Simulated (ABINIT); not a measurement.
# Li2O (Fm-3m) in ABINIT: notebook

Aim: see how the results for Li2O move with the level of theory and the settings. Levels: PBE, BLYP+D2, BLYP, LDA. Tasks: equation of state, band structure.

All numbers are computed with ABINIT 10.8.3 (patched build); they aren't measurements. Logs are shortened: lines on timing, memory, paths and dates and some standing lists are left out, and cuts for length are marked. The log counts tension as positive stress, the text compression.

**1. Starting point**

It takes space group Fm-3m (No. 225, cubic). The conventional cell has a = 4.654 Å, b = 4.654 Å, c = 4.654 Å, α = 90.00°, β = 90.00°, γ = 90.00°. O (site symmetry m-3m) is surrounded by 8 Li at 2.02 Å. Li (site symmetry -43m) is surrounded by 4 O at 2.02 Å.

The cell comes from a database or a generator and needn't be the stable form of this composition.

**2. Equation of state, PBE**

Contents of run.abi:

```
# Datasets: one volume each
ndtset 7
getwfk -1
scalecart1 3*0.9795861087
scalecart2 3*0.9864848297
scalecart3 3*0.9932883884
scalecart4 3*1.0000000000
scalecart5 3*1.0066227096
scalecart6 3*1.0131594038
scalecart7 3*1.0196128224

# Pseudopotentials
pp_dirpath "./"
pseudos "O.GGA_PBE-JTH.xml, Li.GGA_PBE-JTH.xml"

# Structure
acell 3*1.0 Angstrom
rprim
     0.0000000000     2.3268543819     2.3268543819
     2.3268543819     0.0000000000     2.3268543819
     2.3268543819     2.3268543819     0.0000000000
ntypat 2
znucl 8 3
natom 3
typat 1 2 2
xred
     0.0000000000     0.0000000000     0.0000000000
     0.2500000000     0.2500000000     0.2500000000
     0.7500000000     0.7500000000     0.7500000000

# Plane-wave basis
ecut 19.0
pawecutdg 38.0

# k points
kptopt 1
ngkpt 10 10 10
nshiftk 1
shiftk 0.0 0.0 0.0

# Exchange and correlation
ixc 11

# Bands and occupations
nband 10
occopt 3
tsmear 0.00183747

# SCF cycle
nstep 100
tolvrs 1.0e-9

# Output
iomode 3
prtwf 1
prtden 0
prteig 0
prtebands 0
enunit 1
```

Potentials or basis: JTH PAW PBE v2.0.

Started as:

```
$ abinit run.abi > log 2>&1
```

run.abo:

```text
.Version 10.8.3 of ABINIT
 DATASET    1 : space group Fm -3 m (#225); Bravais cF (face-center cubic)
================================================================================
 Values of the parameters that define the memory need for DATASET  1.
     intxc =       0    ionmov =       0      iscf =      17    lmnmax =       9
     lnmax =       5     mgfft =      24  mpssoang =       2    mqgrid =    3001
     natom =       3  nloc_mem =       2    nspden =       1   nspinor =       1
    nsppol =       1      nsym =      48    n1xccc =       1    ntypat =       2
    occopt =       3   xclevel =       2
       mpw =         643          nfft =       13824          nkpt =          47
 PAW method is used; the additional fine FFT grid is defined by:
   mgfftf=        36    nfftf =     46656
================================================================================
================================================================================
[... 71 lines left out ...]
 DATASET    7 : space group Fm -3 m (#225); Bravais cF (face-center cubic)
================================================================================
 Values of the parameters that define the memory need for DATASET  7.
     intxc =       0    ionmov =       0      iscf =      17    lmnmax =       9
     lnmax =       5     mgfft =      27  mpssoang =       2    mqgrid =    3001
     natom =       3  nloc_mem =       2    nspden =       1   nspinor =       1
    nsppol =       1      nsym =      48    n1xccc =       1    ntypat =       2
    occopt =       3   xclevel =       2
       mpw =         728          nfft =       19683          nkpt =          47
 PAW method is used; the additional fine FFT grid is defined by:
   mgfftf=        36    nfftf =     46656
================================================================================
================================================================================

--------------------------------------------------------------------------------
------------- Echo of variables that govern the present computation ------------
--------------------------------------------------------------------------------
 -outvars: echo values of preprocessed input variables --------
            acell      1.8897261259E+00  1.8897261259E+00  1.8897261259E+00 Bohr
              amu      1.59994000E+01  6.94100000E+00
             ecut      1.90000000E+01 Hartree
           enunit           1
           getwfk          -1
              ixc          11
           jdtset        1    2    3    4    5    6    7
         kptrlatt       10    0    0      0   10    0      0    0   10
          kptrlen1     6.09152020E+01
          kptrlen2     6.13441964E+01
          kptrlen3     6.17672732E+01
          kptrlen4     6.21846323E+01
          kptrlen5     6.25964630E+01
          kptrlen6     6.30029450E+01
          kptrlen7     6.34042484E+01
            natom           3
            nband          10
           ndtset           7
            ngfft1         24      24      24
            ngfft2         27      27      27
            ngfft3         27      27      27
            ngfft4         27      27      27
            ngfft5         27      27      27
            ngfft6         27      27      27
            ngfft7         27      27      27
          ngfftdg          36      36      36
             nkpt          47
            nstep         100
             nsym          48
           ntypat           2
           occopt           3
        pawecutdg      3.80000000E+01 Hartree
         pawxcdev           0
           prtden           0
        prtebands           0
           prteig           0
            rprim1     0.0000000000E+00  2.2793542295E+00  2.2793542295E+00
                       2.2793542295E+00  0.0000000000E+00  2.2793542295E+00
                       2.2793542295E+00  2.2793542295E+00  0.0000000000E+00
            rprim2     0.0000000000E+00  2.2954065487E+00  2.2954065487E+00
                       2.2954065487E+00  0.0000000000E+00  2.2954065487E+00
                       2.2954065487E+00  2.2954065487E+00  0.0000000000E+00
            rprim3     0.0000000000E+00  2.3112374390E+00  2.3112374390E+00
                       2.3112374390E+00  0.0000000000E+00  2.3112374390E+00
                       2.3112374390E+00  2.3112374390E+00  0.0000000000E+00
            rprim4     0.0000000000E+00  2.3268543819E+00  2.3268543819E+00
                       2.3268543819E+00  0.0000000000E+00  2.3268543819E+00
                       2.3268543819E+00  2.3268543819E+00  0.0000000000E+00
            rprim5     0.0000000000E+00  2.3422644628E+00  2.3422644628E+00
                       2.3422644628E+00  0.0000000000E+00  2.3422644628E+00
                       2.3422644628E+00  2.3422644628E+00  0.0000000000E+00
            rprim6     0.0000000000E+00  2.3574743983E+00  2.3574743983E+00
                       2.3574743983E+00  0.0000000000E+00  2.3574743983E+00
                       2.3574743983E+00  2.3574743983E+00  0.0000000000E+00
            rprim7     0.0000000000E+00  2.3724905636E+00  2.3724905636E+00
                       2.3724905636E+00  0.0000000000E+00  2.3724905636E+00
                       2.3724905636E+00  2.3724905636E+00  0.0000000000E+00
          spgroup         225
           tolvrs      1.00000000E-09
           tsmear      1.83747000E-03 Hartree
            typat      1  2  2
           useylm           1
           xangst1     0.0000000000E+00  0.0000000000E+00  0.0000000000E+00
                       1.1396771147E+00  1.1396771147E+00  1.1396771147E+00
                       3.4190313442E+00  3.4190313442E+00  3.4190313442E+00
           xangst2     0.0000000000E+00  0.0000000000E+00  0.0000000000E+00
                       1.1477032743E+00  1.1477032743E+00  1.1477032743E+00
                       3.4431098230E+00  3.4431098230E+00  3.4431098230E+00
           xangst3     0.0000000000E+00  0.0000000000E+00  0.0000000000E+00
                       1.1556187195E+00  1.1556187195E+00  1.1556187195E+00
                       3.4668561586E+00  3.4668561586E+00  3.4668561586E+00
           xangst4     0.0000000000E+00  0.0000000000E+00  0.0000000000E+00
                       1.1634271910E+00  1.1634271910E+00  1.1634271910E+00
                       3.4902815728E+00  3.4902815728E+00  3.4902815728E+00
           xangst5     0.0000000000E+00  0.0000000000E+00  0.0000000000E+00
                       1.1711322314E+00  1.1711322314E+00  1.1711322314E+00
                       3.5133966941E+00  3.5133966941E+00  3.5133966941E+00
           xangst6     0.0000000000E+00  0.0000000000E+00  0.0000000000E+00
                       1.1787371991E+00  1.1787371991E+00  1.1787371991E+00
[... 10 lines left out ...]
            xcart3     0.0000000000E+00  0.0000000000E+00  0.0000000000E+00
                       2.1838028859E+00  2.1838028859E+00  2.1838028859E+00
                       6.5514086576E+00  6.5514086576E+00  6.5514086576E+00
            xcart4     0.0000000000E+00  0.0000000000E+00  0.0000000000E+00
                       2.1985587583E+00  2.1985587583E+00  2.1985587583E+00
                       6.5956762750E+00  6.5956762750E+00  6.5956762750E+00
            xcart5     0.0000000000E+00  0.0000000000E+00  0.0000000000E+00
                       2.2131191745E+00  2.2131191745E+00  2.2131191745E+00
                       6.6393575236E+00  6.6393575236E+00  6.6393575236E+00
            xcart6     0.0000000000E+00  0.0000000000E+00  0.0000000000E+00
                       2.2274904808E+00  2.2274904808E+00  2.2274904808E+00
                       6.6824714424E+00  6.6824714424E+00  6.6824714424E+00
            xcart7     0.0000000000E+00  0.0000000000E+00  0.0000000000E+00
                       2.2416787008E+00  2.2416787008E+00  2.2416787008E+00
                       6.7250361024E+00  6.7250361024E+00  6.7250361024E+00
             xred      0.0000000000E+00  0.0000000000E+00  0.0000000000E+00
                       2.5000000000E-01  2.5000000000E-01  2.5000000000E-01
                       7.5000000000E-01  7.5000000000E-01  7.5000000000E-01
            znucl        8.00000    3.00000

================================================================================

 chkinp: Checking input parameters for consistency, jdtset=   1.

 chkinp: Checking input parameters for consistency, jdtset=   2.
[... 40 lines left out ...]
 getcut: wavevector=  0.0000  0.0000  0.0000  ngfft=  36  36  36
         ecut(hartree)=     38.000   => boxcut(ratio)=   2.12971

--- Pseudopotential description ------------------------------------------------
- pspini: atom type   1  psp file is ./O.GGA_PBE-JTH.xml
 Pseudopotential format is: paw10
 basis_size (lnmax)=  4 (lmn_size=  8), orbitals=   0   0   1   1
 Spheres core radius: rc_sph= 1.41465230
 Shapefunction is SIN type: shapef(r)=[sin(pi*r/rshp)/(pi*r/rshp)]**2
 Radius for shape functions =  1.20231231
 Compensation charge density is not taken into account in XC energy/potential

- pspini: atom type   2  psp file is ./Li.GGA_PBE-JTH.xml
 Pseudopotential format is: paw10
 basis_size (lnmax)=  5 (lmn_size=  9), orbitals=   0   0   0   1   1
 Spheres core radius: rc_sph= 1.60264751
 Shapefunction is BESSEL type: shapef(r,l)=aa(1,l)*jl(q(1,l)*r)+aa(2,l)*jl(q(2,l)*r)
 Radius for shape functions =  1.30023672
 Compensation charge density is not taken into account in XC energy/potential

   1.92457742E+02                                ecore*ucvol(ha*bohr**3)
--------------------------------------------------------------------------------

[... 1270 lines left out ...]
-Cartesian components of stress tensor (GPa)         [Pressure= -6.0101E+00 GPa]
- sigma(1 1)=  6.01008731E+00  sigma(3 2)=  0.00000000E+00
- sigma(2 2)=  6.01008731E+00  sigma(3 1)=  0.00000000E+00
- sigma(3 3)=  6.01008731E+00  sigma(2 1)=  0.00000000E+00

== END DATASET(S) ==============================================================
================================================================================

 -outvars: echo values of variables after computation  --------
            acell      1.8897261259E+00  1.8897261259E+00  1.8897261259E+00 Bohr
           etotal1    -3.1315683892E+01
           etotal2    -3.1316074988E+01
           etotal3    -3.1316256438E+01
           etotal4    -3.1316244276E+01
           etotal5    -3.1316057828E+01
           etotal6    -3.1315712296E+01
           etotal7    -3.1315230322E+01
            fcart1     8.1396780024E-31 -2.4419034007E-30  4.3954261213E-30
                       3.2558712010E-31 -1.9535227206E-30  1.9535227206E-30
                      -1.1395549203E-30  4.3954261213E-30 -6.3489488419E-30
            fcart2     6.4662042520E-31 -3.2331021260E-31 -6.4662042520E-31
                       6.4662042520E-31 -8.0827553151E-31  1.7782061693E-30
                      -1.2932408504E-30  1.1315857441E-30 -1.1315857441E-30
            fcart3    -6.4219137915E-31  3.2109568957E-31 -0.0000000000E+00
                       1.0435609911E-30 -4.0136961197E-31 -7.2246530154E-31
                      -4.0136961197E-31  8.0273922393E-32  7.2246530154E-31
            fcart4     1.5947031001E-31 -1.5947031001E-31  1.5947031001E-31
[... 52 lines left out ...]
           xangst3     0.0000000000E+00  0.0000000000E+00  0.0000000000E+00
                       1.1556187195E+00  1.1556187195E+00  1.1556187195E+00
                       3.4668561586E+00  3.4668561586E+00  3.4668561586E+00
           xangst4     0.0000000000E+00  0.0000000000E+00  0.0000000000E+00
                       1.1634271910E+00  1.1634271910E+00  1.1634271910E+00
                       3.4902815728E+00  3.4902815728E+00  3.4902815728E+00
           xangst5     0.0000000000E+00  0.0000000000E+00  0.0000000000E+00
                       1.1711322314E+00  1.1711322314E+00  1.1711322314E+00
                       3.5133966941E+00  3.5133966941E+00  3.5133966941E+00
           xangst6     0.0000000000E+00  0.0000000000E+00  0.0000000000E+00
                       1.1787371991E+00  1.1787371991E+00  1.1787371991E+00
                       3.5362115974E+00  3.5362115974E+00  3.5362115974E+00
           xangst7     0.0000000000E+00  0.0000000000E+00  0.0000000000E+00
                       1.1862452818E+00  1.1862452818E+00  1.1862452818E+00
                       3.5587358455E+00  3.5587358455E+00  3.5587358455E+00
             xred      0.0000000000E+00  0.0000000000E+00  0.0000000000E+00
                       2.5000000000E-01  2.5000000000E-01  2.5000000000E-01
                       7.5000000000E-01  7.5000000000E-01  7.5000000000E-01
 Calculation completed.
```

Wall time 55 s (1 thread of Intel Xeon Platinum 8488C (Sapphire Rapids), shared host); peak memory 0.13 GiB.

What came out:

```yaml
Equilibrium_volume: 8.30 Å³/atom
Bulk_modulus: 79 GPa
Pressure_derivative_of_the_bulk_modulus: "4.1 (rough: it moves with the points fitted)"
```

Energy against volume, from the lowest point:
| volume (Å³/atom) | energy (meV/atom) |
| --- | --- |
| 7.895 | 5.19 |
| 8.063 | 1.65 |
| 8.231 | 0.00 |
| 8.399 | 0.11 |
| 8.567 | 1.80 |
| 8.735 | 4.94 |
| 8.903 | 9.31 |

Caveat: pressures at fixed basis lie under the slope of the energies.

[end of part 1 of 2]
